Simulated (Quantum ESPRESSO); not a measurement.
## InTe under changes of volume

One of the cells (29.218 Å³/atom); the others are scaled copies at fixed shape and fractional positions:

```
CELL_PARAMETERS angstrom
0.00000 3.08000 3.08000
3.08000 0.00000 3.08000
3.08000 3.08000 0.00000
ATOMIC_POSITIONS crystal
Te 0.50000 0.50000 0.50000
In 0.00000 0.00000 0.00000
```

| Item | Value |
| --- | --- |
| Program | Quantum ESPRESSO 7.5 |
| Functional | PBEsol |
| Potentials or basis | PseudoDojo 0.4.1 SR PBEsol standard |
| Cutoff | 1088 eV |
| Density cutoff | 4354 eV |
| k mesh | 8 × 8 × 8 |
| Occupations | fermi-dirac, width 0.05 eV |
| Spin | no spin polarisation |

| volume (Å³/atom) | energy over the lowest point (meV/atom) | pressure (GPa) |
| --- | --- | --- |
| 27.465 | 20.42 | 3.7 |
| 28.049 | ? | ? |
| 28.634 | 2.60 | 1.2 |
| 29.218 | 0.00 | 0.2 |
| 29.802 | 0.95 | -0.7 |
| 30.387 | 5.07 | -1.5 |
| 30.971 | 12.02 | -2.3 |

Problem. What does the run at 28.049 Å³/atom give?

Solution. Energy over the lowest point 9.21 meV/atom; pressure 2.4 GPa.

Worked out: A Birch-Murnaghan fit of order 3 (a polynomial in V^(-2/3)) to the other rows has its minimum at 29.34 Å³/atom with B0 = V·E''(V) = 48 GPa and B' = 5.0. It gives 9.25 meV/atom at 28.049 Å³/atom, against the run's 9.21, and -dE/dV = 2.4 GPa, against 2.4.

Energies are extrapolated to zero smearing.

Timing: 7 timed runs behind this (PBEsol single point; inputs of 2 atoms) needed 41 to 46 s of wall time each (median 45 s), on one thread of Arm Neoverse V1. Launch command: `OMP_NUM_THREADS=1 pw.x -in pw.in > pw.out`. The hosts were shared with other jobs, which can slow a run.
